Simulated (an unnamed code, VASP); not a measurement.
# Rh: VASP beside the unnamed code

Contents of INCAR:

```
PREC = Accurate
ENCUT = 600
EDIFF = 1E-7
ISMEAR = 0
SIGMA = 0.1
LREAL = F
LASPH = T
NELM = 60
ALGO = Normal
ISIF = 3
LWAVE = F
LCHARG = F
IBRION = 2
NSW = 100
EDIFFG = -0.005
```

KPOINTS

```
Automatic mesh
0
Gamma
  20 20 20
```

The input POSCAR:

```
Rh
1.0
    0.0000000000      1.8789726675      1.8789726675
    1.8789726675      0.0000000000      1.8789726675
    1.8789726675      1.8789726675      0.0000000000
Rh
1
Direct
    0.0000000000      0.0000000000      0.0000000000
```

Input for the unnamed code:

```yaml
crystal:
  lattice:
    - [0.0, 1.8789726728, 1.8789726728]
    - [1.8789726728, 0.0, 1.8789726728]
    - [1.8789726728, 1.8789726728, 0.0]
  atoms:
    - { symbol: Rh, position: [0.0, 0.0, 0.0] }
basis:
  ecutwfc: 420
kpoints:
  mp_grid: { grid: [20, 20, 20] }
hamiltonian:
  xc: lda
  pseudopotentials: { kind: paw, paw: { folder: soft_1 } }
scf:
  occupations: { method: gaussian, width: 0.1 }
output:
  forces: true
  stress: true
  eigenvalues: true
  write_density: true
  write_potential: true
  elf: true
  volumetric_format: npy
relax:
  adjacent_minimum: "off"
  f_tol: 0.005
  max_steps: 80
  cell: { stress_tol: 0.05 }
```

Alike in both runs: task relaxation of cell and atoms; functional LDA; k mesh 20 × 20 × 20; occupations gaussian, width 0.1 eV; no spin polarisation.

|  | VASP | unnamed code |
| --- | --- | --- |
| version | VASP 6.6.1 | unnamed code |
| potentials or method | VASP PAW LDA potentials, release 64 (Rh_pv) | scalar-relativistic, plane waves, PAW |
| plane-wave cutoff (eV) | 600 | 420 |
| valence electrons in the cell | 15 | 17 |

```csv
,VASP,unnamed code,unnamed code less VASP
"gap on the k mesh at the Fermi level, each at its own relaxed structure (eV)",none,none,-
relaxed volume (Å³/atom),13.26,13.23,-0.029
relaxed cell length with the largest relative difference (Å),2.656,2.655,-0.0020
```

A gap of «none» marks a metal or a gap that the smearing closes. The two sets of potentials don't hold the same shells in valence. The unnamed code warned: «pseudo_functional_mismatch».

Time and hardware:

|  | VASP | unnamed code |
| --- | --- | --- |
| wall time | not given | 6.8 s |
| run on | 1 core | 2 threads |
| processor | AMD EPYC 7R13 (Zen 3) | Arm Neoverse V1 |
| launch command | `mpirun -np 1 vasp_std > vasp.out` | `dft run input.yaml --threads 2 --pin off --max-ram 4096MiB --backend cpu --events-out ev --progress --plain --runs-dir out` |

Each time is that of a single run on a host shared with other jobs, which can slow it. The unnamed code's time covers its whole relaxation, of 4 steps. The unnamed code was a development build.
